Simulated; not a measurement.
Two states of GdCo5

```
Co Gd
1.0
     5.00037    0.00000    0.00000
    -2.50019    4.33045    0.00000
     0.00000    0.00000    4.00292
Co Gd
5 1
Cartesian
  2.5002 0.0000 2.0015
  1.2501 2.1652 2.0015
  -1.2501 2.1652 2.0015
  -0.0003 2.8871 0.0000
  2.4999 1.4433 0.0000
  0.0000 0.0000 0.0000
```

Level: r2SCAN; 500 eV; 6×6×6 Γ-centred mesh; gaussian occupations (width 0.2881 eV); the program, fixed geometry.

State A: Co1 up, Co2 up, Co3 up, Co4 up, Co5 up, Gd6 down (collinear spin). State B: no moments (no spin polarisation).

Question: Which state is lower, and how do they differ?

Answer: State A is lower by 1853.3 meV an atom at zero smearing; in free energy at this smearing B lies +1811.8 meV an atom from A.

```json
{"state": "A", "free energy (meV/atom)": "0.0", "largest moment in a small sphere (μB)": "7.30", "net moment (μB/cell)": "0.88", "gap on mesh (eV)": "metal", "pressure (GPa)": "-5.3", "largest force (eV/Å)": "0.05"}
{"state": "B", "free energy (meV/atom)": "1811.8", "largest moment in a small sphere (μB)": "0.00", "net moment (μB/cell)": "0.00", "gap on mesh (eV)": "metal", "pressure (GPa)": "-16.0", "largest force (eV/Å)": "0.00"}
```

Origin: a database entry at a rescaled volume. Caveats: wide smearing; f shells without a U or exact exchange are poorly placed; open f shell without moments; atoms or cell far from equilibrium.

Timing: of two timed runs behind this (inputs of 6 atoms), the shorter took 6.9 min of wall time and the longer 13 min, on one thread (processor not recorded). The program was a development build.
